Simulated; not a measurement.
MnIr: the effect of functional

Crystal: MnIr.

```
Ir Mn
1.0
     2.70760    0.00000    0.00000
     0.00000    2.70760    0.00000
     0.00000    0.00000    3.61855
Ir Mn
1 1
Direct
  0.00000 0.00000 0.00000
  0.50000 0.50000 0.50000
```

The cell isn't the ideal one: volume scaled by 0.98.

Alike in all runs:

```yaml
Program: an electronic-structure code
Task: single point
Potentials_or_basis: built-in PAW
k_mesh: 10 × 10 × 7
Occupations: fermi-dirac, width 0.05 eV
Spin: collinear spin, ferromagnetic start
Starting_moments: "[0.6, 4.0] μB"
```

**Question.** One run gave: pressure -16.2 GPa; moment 1.47 μB. Which functional did it use?
A. LDA
B. r2SCAN
C. PBEsol

**Answer.** C.

```csv
functional,cutoff,pressure (GPa),moment (μB)
LDA,420 eV (not typed: the program's choice for these potentials),-24.6,1.19
PBEsol,420 eV (not typed: the program's choice for these potentials),-16.2,1.47
r2SCAN,500 eV (not typed: the program's choice for these potentials),10.0,3.16
```

Caveats: the PAW data sets come from PBE, with cores solved anew for the run's functional, which leaves a small shift of forces and pressure; the starting moments weren't kept (some runs); the magnetic or orbital state may not be the lowest (some runs).

Wall time of the runs with 2 atoms in the input: LDA single point, 8.3 s; PBEsol single point, 8.5 s; r2SCAN single point, 16 s. They ran on 2 threads of AMD EPYC (Zen 3). The times give a sense of scale, and aren't a controlled comparison. The hosts were shared, so the times are rough. The program was a development build.
